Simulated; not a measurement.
# CdCl2: response to strain

CdCl2 is deformed so: zz strain of +2 %. What stress and forces result, by LAPW, PAW and all-electron datasets made for the crystal?

Computed with an electronic-structure code (DFT PBEsol, scalar-relativistic, unless a step's input says otherwise).

**Experimental background.**

Rhombohedral CdCl₂ is built of Cl–Cd–Cl sandwiches, with cadmium octahedrally coordinated by chlorine through polar bonds within each layer and only weak, largely van der Waals forces between layers. All the values here are compiled ones for the bulk crystal and serve as general benchmarks, not as fine tests.

On hexagonal axes, which hold three layers per cell, the lattice constants are a = 3.846 Å and c = 17.493 Å [5]. The c axis is the more sensitive to how a calculation treats dispersion. Thermal expansion makes a room-temperature cell larger than a static one, by roughly 1% in volume, with the weakly bound stacking direction likely to take the larger share.

The density is given as 4.047 g/cm³ at room temperature [1], 4.05 g/cm³ [3] and 4.08 g/cm³ [2]; the cell above corresponds to the last of these.

At 298.15 K the heat capacity Cp is 17.85 cal/(K mol) and the standard entropy 27.55 cal/(K mol), both from calorimetry [4].

The heat of sublimation, which measures the cohesion of the solid against its vapour, is 196 kJ/mol [6]. Zero-point and thermal terms place such a heat below the static energy difference between crystal and free molecules, by roughly a few kJ/mol.

In X-ray photoelectron spectroscopy the Cd 3d₅/₂ level lies at 406.1 ± 0.3 eV, with C 1s at 284.8 eV as the reference [7].

Sources

[1] a printed reference work, on flux growth of oxide single crystals
[2] a printed reference work, on physical properties of inorganic compounds
[3] a printed reference work, on properties of materials for thin film deposition
[4] a printed reference work, on thermochemical properties of bromine and cadmium compounds
[5] a printed reference work, on crystal structure data of inorganic compounds
[6] a printed reference work, on sublimation and evaporation heats of compounds
[7] a printed reference work, on XPS reference binding energies of cadmium compounds

The runs below aren't set against these values.

### Step 1. The system as given

Symmetry: R-3m, No. 166, trigonal system. Conventional cell: a = 3.853 Å, b = 3.853 Å, c = 17.458 Å, α = 90.00°, β = 90.00°, γ = 120.00°. Around Cd (site symmetry -3m) lie 6 Cl at 2.66 Å. Around Cl (site symmetry 3m) lie 3 Cd at 2.66 Å.

Coordinates:

```
CELL_PARAMETERS angstrom
1.92673 1.11240 5.81921
-1.92673 1.11240 5.81921
0.00000 -2.22479 5.81921
ATOMIC_POSITIONS crystal
Cd 0.00000 0.00000 0.00000
Cl 0.75000 0.75000 0.75000
Cl 0.25000 0.25000 0.25000
```

Atoms are numbered in the order of the input: Cd1, Cl2, Cl3.

### Step 2. The deformed structure

Space group R-3m before, R-3m after.

### Step 3. LAPW, all electrons

input.yaml reads:

```yaml
crystal:
  lattice:
    - [1.9267278752, 1.1123968574, 5.9355952862]
    - [-1.9267278752, 1.1123968574, 5.9355952862]
    - [0.0, -2.2247937148, 5.9355952862]
  atoms:
    - { symbol: Cd, position: [0.0, 0.0, 0.0] }
    - { symbol: Cl, position: [0.75, 0.75, 0.75] }
    - { symbol: Cl, position: [0.25, 0.25, 0.25] }
kpoints:
  mp_grid: { grid: [8, 8, 8] }
  band_path:
    path:
      - [0.0, 0.0, 0.0]
      - [0.5, 0.5, 0.5]
      - [0.8099180356, 0.1900819644, 0.5]
      - [0.5, -0.1900819644, 0.1900819644]
      - [0.5, 0.0, 0.0]
      - [0.0, 0.0, 0.0]
      - [0.3450409822, -0.3450409822, 0.0]
      - [0.6549590178, 0.0, 0.3450409822]
      - [0.5, 0.0, 0.5]
    npoints: 5
scf:
  occupations: { method: fermi_dirac, width: 0.02 }
hamiltonian:
  xc: pbesol
  pseudopotentials: { kind: all_electron, lapw: { basis_error: 0.001 } }
output:
  forces: true
  stress: true
  eigenvalues: true
```

Command:

```
> dft run input.yaml --threads 1 --pin off --max-ram 4096MiB --backend cpu --events-out ev --progress --plain --runs-dir out
```

The log of the run, shortened:

```text
LAPW: plane waves up to 7.722 Å⁻¹, error target 1.0e-3 eV per atom; small_component_spin mean_spin; Cl in spheres of 1.194 Å, 15 of its electrons in bands, Dirac shells []; Cd in spheres of 1.480 Å, 20 of its electrons in bands, Dirac shells []
[...]
Pseudopotentials: kind: all_electron
Pseudopotential: Cd, LAPW, valence charge 20, Koelling and Harmon's equation, gaussian nucleus
Pseudopotential: Cl, LAPW, valence charge 15, Koelling and Harmon's equation, gaussian nucleus
Functional definition: PBEsol
[...]
Crystal: 3 atoms, lattice volume = 76.330 Å³
Basis set: ecut = 227.19671097667992 eV, 585 PW (Γ), FFT grids on a1−a3, a2−a3, a3, exchange–correlation at level 2
Bands: 30, of which v1, the nominal top of the filled ones, is band 25 counted from 1 (24 counted from 0)
Symmetry: 12 space group operations
Space group: R-3m (ITA 166), of the structure as read, at distance tolerance 4.2e-5 Å
k-points: 65 of 512
[...]
SCF iter   1: F=—  HF=-177247.623437 eV  |F-HF|=—  |Δ(HF+E_count)|=         —  Δρ=2.85e-2  dr2=1.51e0  ethr=3.02e-3  ⟨swp⟩=2.0  Hψ=13044  notcnv=0
[...]
the basis was enlarged: its passes take 126.9 KiB over the memory plan, 1 of 1 planned eigensolver slots
[...]
SCF iter   9: F=-177247.000438 eV  HF=-177247.000438 eV  |F-HF|=3.77e-8  |Δ(HF+E_count)|=   3.07e-7  Δρ=3.32e-6  dr2=1.80e-8  ethr=3.51e-10  ⟨swp⟩=3.0  Hψ=6014  notcnv=0
[...]
NSCF: frozen V_eff on 41 k-points
SCF converged after 9 iterations
Free energy (F): -177247.000438 eV
[...]
E sigma→0 (E₀):  -177247.000438 eV
Fermi energy:    5.903589 eV
[...]
--- Forces (eV/Å), atoms counted from 1 ---
  atom   1  Cd     0.00000000    -0.00000000     0.00000000
  atom   2  Cl     0.00000000    -0.00000000    -0.46583710
  atom   3  Cl     0.00000000     0.00000000     0.46583710
[...]
--- Stress (GPa, compression-positive) ---
       -2.178563      -0.000000       0.000000
        0.000000      -2.178563      -0.000000
        0.000000      -0.000000      -2.278142
  P = ⅓ Tr σ = -2.2118 GPa (-22.118 kbar)
--- Band table (eV; the first three rows and the last of 65) ---
[...]
```

It took 38 s on 1 thread of Arm Neoverse V1, shared host; peak memory 0.46 GiB.

Result: pressure -2.21 GPa; gap 3.25 eV, indirect from F to Γ; largest force 0.466 eV/Å.

### Step 4. PAW on the default files

input.yaml reads:

```yaml
crystal:
  lattice:
    - [1.9267278752, 1.1123968574, 5.9355952862]
    - [-1.9267278752, 1.1123968574, 5.9355952862]
    - [0.0, -2.2247937148, 5.9355952862]
  atoms:
    - { symbol: Cd, position: [0.0, 0.0, 0.0] }
    - { symbol: Cl, position: [0.75, 0.75, 0.75] }
    - { symbol: Cl, position: [0.25, 0.25, 0.25] }
kpoints:
  mp_grid: { grid: [8, 8, 8] }
scf:
  occupations: { method: fermi_dirac, width: 0.02 }
hamiltonian:
  xc: pbesol
  pseudopotentials: { kind: paw }
output:
  forces: true
  stress: true
  eigenvalues: true
  efg: { contact_densities: true }
```

Command:

```
> dft run input.yaml --threads 1 --pin off --max-ram 4096MiB --backend cpu --events-out ev --progress --plain --runs-dir out
```

The log of the run, shortened:

```text
[...]
Cd: output.efg is read without spin–orbit coupling, which moves field gradients at and beside such atoms by some per cent and up to a factor of two; PAW files take it under magnetization.noncollinear and magnetization.spin_orbit
[...]
Pseudopotentials: kind: paw
Pseudopotential: Cd, paw, valence charge 20, recommended cutoff 420 eV (normal)
Pseudopotential: Cl, paw, valence charge 7, recommended cutoff 420 eV (normal)
[... 1 set-up line as earlier in the session ...]
[...]
Crystal: 3 atoms, lattice volume = 76.330 Å³
Basis set: ecut = 420 eV, 1489 PW (Γ), FFT grids on a1−a3, a2−a3, a3, exchange–correlation on 54×54×90 points (8 copies of the dense FFT grid, shifted against one another)
Bands: 21, of which v1, the nominal top of the filled ones, is band 17 counted from 1 (16 counted from 0)
[... 1 set-up line as earlier in the session ...]
[...]
       -2.187744       0.000000       0.000000
        0.000000      -2.187744       0.000000
        0.000000       0.000000      -2.288582
  P = ⅓ Tr σ = -2.2214 GPa (-22.214 kbar)
--- PAW observables at the nuclei: V_zz in 10²¹ V/m², potentials from the cell's mean, atoms counted from 1 ---
  atom   1  Cd V_zz =    +1.314139   η = 0.0000   by run symmetry: allowed
            electrostatic potential = -7701.639191 V   contact ρ = 1034339.006595 e/Å³
  atom   2  Cl V_zz =    -2.302628   η = 0.0000   by run symmetry: allowed
            electrostatic potential = -1774.556818 V   contact ρ = 24019.684353 e/Å³
  atom   3  Cl V_zz =    -2.302628   η = 0.0000   by run symmetry: allowed
            electrostatic potential = -1774.556818 V   contact ρ = 24019.684353 e/Å³
--- Band table (eV; the first three rows and the last of 65) ---
  k-point 0: bands = ["-96.4912", "-57.6045", "-57.6045", "-57.6033", "-10.0730", "-9.4020", "-2.9190", "-2.9190", "-2.7809", "-2.5377", "-2.5377", "0.4995", "2.9887", "2.9887", "3.3285", "3.3788", "3.3788", "6.7959", "9.6083", "12.5354", "12.5354"]
[...]
```

Run time: 7.2 s. Hardware: 1 thread of Arm Neoverse V1, shared host; peak memory 0.41 GiB.

This run gives: pressure -2.22 GPa; gap on the k mesh 3.24 eV; largest force 0.467 eV/Å; Vzz Cd1 1.31 (η = 0.00), Cl2 -2.30 (η = 0.00) (10²¹ V/m²).

### Step 5. All-electron PAW on datasets made for the crystal

input.yaml, as its differences from that of step 4:

```diff
@@ -15,3 +15,3 @@
   xc: pbesol
-  pseudopotentials: { kind: paw }
+  pseudopotentials: { kind: all_electron, datasets: crystal }
 output:
```

Command:

```
> dft run input.yaml --threads 1 --pin off --max-ram 4096MiB --backend cpu --events-out ev --progress --plain --runs-dir out
```

The log of the run, shortened:

```text
[...]
Cd: output.efg is read without spin–orbit coupling, which moves field gradients at and beside such atoms by some per cent and up to a factor of two; PAW files take it under magnetization.noncollinear and magnetization.spin_orbit
[...]
[... 1 set-up line as earlier in the session ...]
Pseudopotential: Cd, paw, valence charge 20, recommended cutoff 260 eV (normal), Koelling and Harmon's equation, gaussian nucleus
Pseudopotential: Cl, paw, valence charge 7, recommended cutoff 260 eV (normal), Koelling and Harmon's equation, gaussian nucleus
[... 1 set-up line as earlier in the session ...]
[...]
Crystal: 3 atoms, lattice volume = 76.330 Å³
Basis set: ecut = 260 eV, 711 PW (Γ), FFT grids on a1−a3, a2−a3, a3, exchange–correlation on 48×48×72 points (8 copies of the dense FFT grid, shifted against one another)
Bands: 17, of which v1, the nominal top of the filled ones, is band 13 counted from 1 (12 counted from 0)
[...]
       -2.178316       0.000000       0.000000
        0.000000      -2.178316       0.000000
        0.000000       0.000000      -2.277069
  P = ⅓ Tr σ = -2.2112 GPa (-22.112 kbar)
  It holds what live shells' own plane waves past their cutoff add
--- PAW observables at the nuclei: V_zz in 10²¹ V/m², potentials from the cell's mean, atoms counted from 1 ---
  atom   1  Cd V_zz =    +1.332513   η = 0.0000   by run symmetry: allowed
            electrostatic potential = -7699.616446 V   contact ρ = 1034309.397994 e/Å³
  atom   2  Cl V_zz =    -2.286925   η = 0.0000   by run symmetry: allowed
            electrostatic potential = -1773.143193 V   contact ρ = 24044.313423 e/Å³
  atom   3  Cl V_zz =    -2.286925   η = 0.0000   by run symmetry: allowed
            electrostatic potential = -1773.143193 V   contact ρ = 24044.313423 e/Å³
--- Band table (eV; the first three rows and the last of 65) ---
  k-point 0: bands = ["-9.3746", "-8.7039", "-2.2262", "-2.2262", "-2.0880", "-1.8451", "-1.8451", "1.1945", "3.6849", "3.6849", "4.0238", "4.0748", "4.0748", "7.4953", "10.3055"]
[...]
```

Wall time 14 s (1 thread of Arm Neoverse V1, shared host); peak memory 0.64 GiB.

This run gives: pressure -2.21 GPa; gap on the k mesh 3.25 eV; largest force 0.466 eV/Å; Vzz Cd1 1.33 (η = 0.00), Cl2 -2.29 (η = 0.00) (10²¹ V/m²).

### Step 6. Side by side

Stress (GPa, compression positive):

```tsv
method	xx	yy	zz	yz	xz	xy
LAPW	-2.18	-2.18	-2.28	0.00	0.00	0.00
PAW	-2.19	-2.19	-2.29	0.00	0.00	0.00
crystal datasets	-2.18	-2.18	-2.28	0.00	0.00	0.00
```

Forces (eV/Å):

```tsv
atom	LAPW x	LAPW y	LAPW z	PAW x	PAW y	PAW z	crystal datasets x	crystal datasets y	crystal datasets z
Cd1	0.000	0.000	0.000	0.000	0.000	0.000	0.000	0.000	0.000
Cl2	0.000	0.000	-0.466	0.000	0.000	-0.467	0.000	0.000	-0.466
Cl3	0.000	0.000	0.466	0.000	0.000	0.467	0.000	0.000	0.466
```

| method | pressure (GPa) | gap on the k mesh (eV) | largest force (eV/Å) | Vzz Cd1 (10²¹ V/m²) | Vzz Cl2 (10²¹ V/m²) | SCF cycles, all passes |
| --- | --- | --- | --- | --- | --- | --- |
| LAPW | -2.21 | 3.25 | 0.466 | – | – | 9 |
| PAW | -2.22 | 3.24 | 0.467 | 1.31 | -2.30 | 7 |
| crystal datasets | -2.21 | 3.25 | 0.466 | 1.33 | -2.29 | 9 |

### Step 7. What came out

| quantity | value |
| --- | --- |
| pressure | LAPW -2.21, PAW -2.22, crystal datasets -2.21 GPa |
| largest shear or deviatoric stress (LAPW) | 0.07 GPa |

The largest part of the stress beyond the pressure is 0.07 GPa in size, in the zz component; the atoms are carried along and not relaxed. No run of the undeformed cell stands beside it, so the pressure holds what the given cell had before the change. Crystal datasets: stress within 0.01 GPa of LAPW, forces within 1 meV/Å.
